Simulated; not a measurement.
A crystal relaxed with r2SCAN+rVV10 in a PAW code has space group P4/nmm:1 (No. 129) and a = 3.991 Å, c = 9.233 Å.

| atom | site | x | y | z |
| --- | --- | --- | --- | --- |
| Bi | 2c | 0.0000 | 0.5000 | 0.1319 |
| I | 2c | 0.0000 | 0.5000 | 0.6687 |
| Xx | 2a | 0.0000 | 0.0000 | 0.0000 |

The r2SCAN gap is indirect, 1.93 eV (Z–R (0.83 of the way from Z) to Z), below the direct gap of 2.21 eV at Z. HSE06 gives an indirect gap of 2.33 eV, from Z–R (0.83 of the way from Z) to Z; the least direct gap is 2.63 eV at Z. The PBE0 gap is indirect, 3.00 eV (Z–R (0.83 of the way from Z) to Z), below the direct gap of 3.30 eV at Z. Meshes: r2SCAN 6×6×4, HSE06 4×4×2, PBE0 4×4×2. r2SCAN's ε∞ is 7.7 along x and y, 5.5 along z.

Problem. Which element is Xx?
A. Se
B. Te
C. O
D. S

Solution. C. Xx is O: BiOI (started from an entry of an open crystallographic database). Bi is surrounded by 4 O at 2.34 Å and 4 I at 3.37 Å; I is surrounded by 4 Bi at 3.37 Å; O is surrounded by 4 Bi at 2.34 Å.

Calculated for a static, non-magnetic cell.

Spin-orbit coupling is left out; in compounds of Pb, Bi, Tl or Hg it can lower a gap by up to about 1 eV, split its edges or invert the bands.

Where an edge lies off the special points, it is a point of the mesh or the k point where a search put PBE's edge or least direct gap, reused for the other functionals, whose own edges may lie a little apart.

The meshes of the hybrids are coarse, so their gaps aren't converged to the digits shown.

Timing: 8 timed runs behind this (inputs of 6 atoms) needed 6.7 s to 3.5 min of wall time each (median 54 s), on 2 threads of AMD EPYC 7R13 (Zen 3), plus one NVIDIA H100 GPU for 2 of the runs. Among them: PBE band structure, 12 s on 2 threads; r2SCAN single point, 14 s on 2 threads; HSE06 single point, 1.7 min on one NVIDIA H100 GPU, with 2 threads; r2SCAN+rVV10 relaxation, 1.7 min on 2 threads. This isn't a like-for-like benchmark. The hosts were shared, and the program was a development build.
